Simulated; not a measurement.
## ZrSeS: the effect of functional

Crystal: ZrSeS.

```xyz
3
Lattice="3.7749 0.0000 0.0000 -1.8874 3.2691 0.0000 0.0000 0.0000 6.2761" Properties=species:S:1:pos:R:3 pbc="T T T"
Zr    0.0000    0.0000    0.0785
Se    1.8874    1.0897    4.7283
S     0.0000    2.1794    1.4693
```

The cell comes from a database or a generator and needn't be the stable form of this composition.

The cell isn't the ideal one: volume scaled by 1.02.

Alike in all runs:

- Program: an electronic-structure code
- Task: single point
- Potentials or basis: built-in PAW
- k mesh: 8 × 8 × 5
- Occupations: fermi-dirac, width 0.05 eV
- Spin: no spin polarisation

| functional | cutoff | gap on the mesh (eV) | pressure (GPa) | largest force (eV/Å) |
| --- | --- | --- | --- | --- |
| LDA | 420 eV (not typed: the program's choice for these potentials) | 0.63 | -5.8 | 0.53 |
| PBEsol | 420 eV (not typed: the program's choice for these potentials) | 0.67 | -3.9 | 0.38 |
| r2SCAN | 500 eV (not typed: the program's choice for these potentials) | ? | ? | ? |

Problem. What does the run with functional r2SCAN give?

Solution. gap on the mesh 1.04 eV; pressure -1.7 GPa; largest force 0.24 eV/Å.

Caveats: odd divisions of the mesh miss points on the zone boundary, where band edges often lie, so the gap on the mesh can be too wide; the PAW data sets come from PBE, with cores solved anew for the run's functional, which leaves a small shift of forces and pressure; this functional lacks dispersion, which binds the layers, so the pressure and a relaxed spacing across them are unreliable (some runs).

A k mesh can miss the band edges.

Runs at the PBE level aren't shown here.

Wall time of the runs with 3 atoms in the input: PBEsol single point, 3.8 s; LDA single point, 3.8 s; r2SCAN single point, 7.7 s. They ran on one thread of Intel Xeon at 2.3 GHz. Launch command: `dft run input.yaml --threads 1 --pin off --max-ram 3584MiB --backend cpu --events-out ev --progress --plain --runs-dir out`. The times give a sense of scale, and aren't a controlled comparison. The hosts were shared with other jobs. The program was a development build.
